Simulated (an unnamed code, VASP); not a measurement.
NaHF2: VASP beside the unnamed code

```
Na H F
1.0
     1.74862    1.00956    4.83217
    -1.74862    1.00956    4.83217
     0.00000   -2.01913    4.83217
Na H F
1 1 2
Cartesian
  0.0000 0.0000 0.0000
  0.0000 0.0000 7.2483
  0.0000 0.0000 5.7963
  0.0000 0.0000 8.7003
```

Alike in both runs: task single point; functional PBE; k mesh 9 × 9 × 9; occupations gaussian, width 0.02 eV; no spin polarisation.

```csv
,VASP,unnamed code
version,VASP 6.6.1,unnamed code
potentials or method,"VASP PAW PBE potentials, release 64 (Na_pv, H, F)","scalar-relativistic, plane waves, PAW"
plane-wave cutoff (eV),520,420
valence electrons in the cell,22,24
```

```csv
,VASP,unnamed code,unnamed code less VASP
gap on the k mesh at the Fermi level (eV),5.26,5.29,+0.025
least direct gap on the mesh (eV),5.39,5.41,+0.025
pressure (GPa),-5.6,-5.4,+0.20
largest component of the traceless stress (GPa),19.06,19.12,+0.058
rms of the force components (eV/Å),1.540,1.540,+0.0005
```

Atom by atom the forces differ by 0.000 eV/Å (rms over components). The two sets of potentials don't hold the same shells in valence.

Caveats: an odd mesh through Γ misses points on the zone boundary, where band edges often lie; forces of over 1 eV/Å show positions far from the minimum, so gaps and moduli don't describe the material at rest.

How long it took:

- unnamed code: 6 s of wall time on 1 thread (processor not recorded), started by `dft run input.yaml --threads 1 --pin off --max-ram 1331MiB --backend cpu --events-out ev --progress --plain --runs-dir out`.

Each time is that of a single run on a host shared with other jobs, which can slow it. A time includes anything else that the run computed. The unnamed code was a development build.
